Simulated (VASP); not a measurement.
A run of VASP 6.6.1 is set up as follows.

The input INCAR:

```
SYSTEM = GeSe
  PREC = Accurate
  ENCUT = 520
  EDIFF = 1E-6
  ISMEAR = 0
  SIGMA = 0.03
  LREAL = .FALSE.
  LASPH = .TRUE.
  NELM = 100
  ALGO = Normal
  ISIF = 2
  LWAVE = .FALSE.
  LCHARG = .FALSE.
  GGA = PS
  NBANDS = 17
```

The input KPOINTS:

```
regular mesh
0
G
  10 10 10
  0 0 0
```

Contents of POSCAR:

```
GeSe
1.0
    0.0000000000      2.8084536552      2.8084536552
    2.8084536552      0.0000000000      2.8084536552
    2.8084536552      2.8084536552      0.0000000000
Ge Se
1 1
Direct
    0.0000000000      0.0000000000      0.0000000000
    0.4955491521      0.5044508479      0.5044508479
```

Potentials or basis: VASP PAW PBE potentials, release 64 (Ge_d, Se).

Run with:

```bash
$ cat potpaw_PBE.64/Ge_d/POTCAR potpaw_PBE.64/Se/POTCAR > POTCAR
$ mpirun -np 1 vasp_std > vasp.out
```

**Question.** What does it give for the largest force?

**Answer.** 0.029 eV/Å.

**Question.** Estimate the band gap on the k mesh.

**Answer.** 0.22 eV, direct.

**Question.** Predict the pressure.

**Answer.** -1.7 GPa.

Forces in eV/Å, atoms in the order of the input:
```
Ge  -0.029  0.000  0.000
Se   0.029  0.000  0.000
```

Caveat: the PAW data sets were made with another functional, which shifts forces and pressure a little. A k mesh can miss the band edges.

Timing: the PBEsol single point behind this (2 atoms in its input) needed 54 s on one MPI rank of Intel Xeon Platinum 8488C (Sapphire Rapids). The host was shared with other jobs, which can slow a run.
